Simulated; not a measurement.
# NbB₂: the change of energy above given cell and pressure with volume ratio

Results calculated with an electronic-structure code, not measured. Plane-wave density functional theory, PAW datasets, Gaussian smearing 0.05 eV: equation of state, the given cell scaled in volume with shape and atoms relaxed at each volume.

The cell before it is scaled or strained (space group P6/mmm, No. 191):
```
NbB2
1.0
      3.1012     0.0000     0.0000
     -1.5506     2.6857     0.0000
      0.0000     0.0000     3.3251
Nb B
1 2
Direct
  0.00000 0.00000 0.00000
  0.33330 0.66670 0.50000
  0.66670 0.33330 0.50000
```

Settings of every row: paw set soft_2; functional r2SCAN; spin treatment none; moment partition spheres; spin axis none; wave cutoff 500 eV; k mesh 12x12x10; symmetry use detected.

Atom hubbard u: 0 on all atoms.

```csv
row,volume ratio,V (Å³/atom),energy above given cell (meV per atom),pressure (GPa)
1,0.96,8.862,14.51,13.062
2,0.98,9.047,?,?
3,1,9.232,0,-0.007
4,1.02,9.416,3.29,-5.603
5,1.04,9.601,12.71,-10.663
6,1.07,9.878,37.04,-17.335
```

Question: what energy above given cell and pressure should row 2 give?

Worked fit of energy above given cell. Take u = (V_r/V)^(2/3) − 1 with V_r = 9.416 Å³ an atom, which is twice the finite (Eulerian) strain; such expansions in the strain, on which the Birch-Murnaghan equation of state is built, carry the rest volume and the bulk modulus. The shown rows have u = 0.04125, 0.01324, 0, -0.01289, -0.03143. Least squares give energy above given cell = 3.282 − 492.01 × u + 18524.2 × u² meV per atom; a straight line predicts inner rows, each left out in turn, worse (root mean square 12 against 0.018 meV per atom). The rows lie off it by 0.00, -0.02, 0.01, 0.01, 0.00. Its lowest point lies at u = 0.0133, or V = 9.231 Å³ an atom, and the curvature there gives the bulk modulus with shape and atoms relaxed, B = (4/9)(1 + u)² E″(u)/V = 293 GPa. The withheld row has u = 0.02701, so the fit gives 3.282 − 492.01 × (0.02701) + 18524.2 × (0.02701)² = 3.51 meV per atom.

The calculation gave 3.5 meV per atom. The fit lies 0.01 meV per atom (0.027 % of the column's range) above it, one unit of the last digit.

Worked fit of pressure. Take u = (V_r/V)^(2/3) − 1 with V_r = 9.416 Å³ an atom, which is twice the finite (Eulerian) strain; such expansions in the strain, on which the Birch-Murnaghan equation of state is built, carry the rest volume and the bulk modulus. The shown rows have u = 0.04125, 0.01324, 0, -0.01289, -0.03143. Least squares give pressure = −5.5959 + 407.557 × u + 1084.97 × u² GPa; a straight line predicts inner rows, each left out in turn, worse (root mean square 0.69 against 0.0089 GPa). The rows lie off it by 0.000, 0.003, -0.007, 0.006, -0.001 (root mean square 0.0044 GPa). The pressure vanishes at u = 0.0133, or V = 9.232 Å³ an atom, and there the bulk modulus with shape and atoms relaxed is B = −V dP/dV = (2/3)(1 + u) dP/du = 295 GPa. The withheld row has u = 0.02701, so the fit gives −5.5959 + 407.557 × (0.02701) + 1084.97 × (0.02701)² = 6.204 GPa.

The calculation gave 6.203 GPa. The fit lies 0.001 GPa (0.0033 % of the column's range) above it, one unit of the last digit.

Wall-clock times with 3 atoms in the input, where recorded: r2SCAN fixed-volume relaxation (5 runs), 4.2 to 8.1 s each; r2SCAN single point, 9.2 s. They ran on 4 threads of Arm Neoverse V2. Launch command: `dft run input.yaml --threads 4 --pin off --max-ram 7168MiB --backend cpu --events-out ev --progress --plain --runs-dir out`. Each time covers all that its run computed. The hosts were shared, and the program was a development build.
